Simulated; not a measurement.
**ZrCu under strains and displacements**

Theory: DFT PBE, scalar-relativistic, plane waves, PAW.

Cutoff 420 eV; k points 14×14×14 on the computed 2-atom cell (Γ-centred); Gaussian smearing, width 0.10 eV; no spin polarisation.

Reference cell:

```
CELL_PARAMETERS angstrom
3.25266 0.00000 0.00000
0.00000 3.25266 0.00000
0.00000 0.00000 3.25266
ATOMIC_POSITIONS crystal
Zr 0.50000 0.50000 0.50000
Cu 0.00000 0.00000 0.00000
```

Each variant moves atoms of this cell by the vectors given, if any (Å), and then applies a symmetric strain (tensor components, Cartesian axes). The reference cell isn't relaxed at this level. Energies are per atom at zero smearing, counted from the lowest variant. Pressure is positive in compression.

1. strain (xx yy zz yz xz xy, %) -0.72 -0.72 -0.72 0.00 0.00 0.00
2. strain (xx yy zz yz xz xy, %) -3.52 -3.52 -3.52 0.00 0.00 0.00
3. strain (xx yy zz yz xz xy, %) -1.86 -1.86 -1.86 0.00 0.00 0.00
4. strain (xx yy zz yz xz xy, %) 2.17 2.17 2.17 0.00 0.00 0.00
5. strain (xx yy zz yz xz xy, %) -0.73 -0.73 -0.73 0.00 0.00 0.00
6. strain (xx yy zz yz xz xy, %) 0.61 0.61 0.61 0.00 0.00 0.00

```json
{"variant": "1", "ΔE (meV/atom)": "9.7", "P (GPa)": "4.96", "largest force (eV/Å)": "0.00", "gap on mesh (eV)": "0", "space group": "Pm-3m"}
{"variant": "2", "ΔE (meV/atom)": "109.3", "P (GPa)": "19.13", "largest force (eV/Å)": "0.00", "gap on mesh (eV)": "0", "space group": "Pm-3m"}
{"variant": "3", "ΔE (meV/atom)": "36.3", "P (GPa)": "10.11", "largest force (eV/Å)": "0.00", "gap on mesh (eV)": "0", "space group": "Pm-3m"}
{"variant": "4", "ΔE (meV/atom)": "14.3", "P (GPa)": "-5.11", "largest force (eV/Å)": "0.00", "gap on mesh (eV)": "0", "space group": "Pm-3m"}
{"variant": "5", "ΔE (meV/atom)": "?", "P (GPa)": "?", "largest force (eV/Å)": "?", "gap on mesh (eV)": "?", "space group": "?"}
{"variant": "6", "ΔE (meV/atom)": "?", "P (GPa)": "?", "largest force (eV/Å)": "?", "gap on mesh (eV)": "?", "space group": "?"}
```

Give the withheld rows.

| variant | ΔE (meV/atom) | P (GPa) | largest force (eV/Å) | gap on mesh (eV) | space group |
| --- | --- | --- | --- | --- | --- |
| 5 | 9.9 | 5.02 | 0.00 | 0 | Pm-3m |
| 6 | 0.0 | -0.19 | 0.00 | 0 | Pm-3m |

Run times: 6 timed runs behind this (PBE single point; inputs of 2 atoms) took 3.2 to 4.9 s of wall time each (median 3.9 s), on one thread (processor not recorded). Launch command: `dft run input.yaml --threads 1 --pin off --max-ram 1331MiB --backend cpu --events-out ev --progress --plain --runs-dir out`. The program was a development build.
